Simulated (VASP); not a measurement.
Input of a VASP 6.6.1 run:

File INCAR:

```
SYSTEM = In2Au
  ALGO = Normal
  EDIFF = 1E-7
  EDIFFG = -0.005
  ENCUT = 300
  GGA = PE
  IBRION = 2
  ISIF = 3
  ISMEAR = 1
  LASPH = .TRUE.
  LCHARG = .FALSE.
  LREAL = .FALSE.
  LWAVE = .FALSE.
  NELM = 80
  NSW = 90
  PREC = Accurate
  SIGMA = 0.1
```

KPOINTS

```
k-points
0
G
  5 5 5
  0 0 0
```

File POSCAR:

```
In2Au                                   
1.0
   -0.0000000000      3.3425607019      3.3425607019
    3.3425607019     -0.0000000000      3.3425607019
    3.3425607019      3.3425607019     -0.0000000000
  In              Au            
     2     1
Direct
     0.2500000000000000    0.2500000000000000    0.2500000000000000
     0.7500000000000000    0.7500000000000000    0.7500000000000000
     0.0000000000000000    0.0000000000000000    0.0000000000000000
```

Potentials or basis: VASP PAW PBE potentials, release 64 (In, Au).

Command:

```bash
$ cat potpaw_PBE.64/In/POTCAR potpaw_PBE.64/Au/POTCAR > POTCAR
$ mpirun -np 1 vasp_std > vasp.out
```

Task: Estimate the space group after relaxing (to 0.05 Å).

Result: Fm-3m (No. 225).

Task: Estimate the band gap on the k mesh.

Result: None (metal or under the smearing width).

Task: What does it give for the relaxed cell?

Result: a = 4.724 Å, b = 4.724 Å, c = 4.724 Å, α = 60.00°, β = 60.00°, γ = 60.00°.

Task: Estimate the relaxed volume.

Result: 24.85 Å³/atom.

Final structure:
```cif
data_structure
_symmetry_space_group_name_H-M 'P 1'
_symmetry_Int_Tables_number 1
_cell_length_a 4.7241
_cell_length_b 4.7241
_cell_length_c 4.7241
_cell_angle_alpha 60.000
_cell_angle_beta 60.000
_cell_angle_gamma 60.000
_cell_volume 74.55
loop_
_atom_site_label
_atom_site_type_symbol
_atom_site_fract_x
_atom_site_fract_y
_atom_site_fract_z
_atom_site_occupancy
In1 In 0.25000 0.25000 0.25000 1
In2 In 0.75000 0.75000 0.75000 1
Au1 Au 0.00000 0.00000 0.00000 1
```

Spin-orbit coupling is left out, which matters for the levels of Au.

Cost: the PBE cell relaxation behind this (3 atoms in its input) took 7.8 s (wall time) on one MPI rank of AMD EPYC 9R45 (Zen 5). The host was shared, so the time is rough.
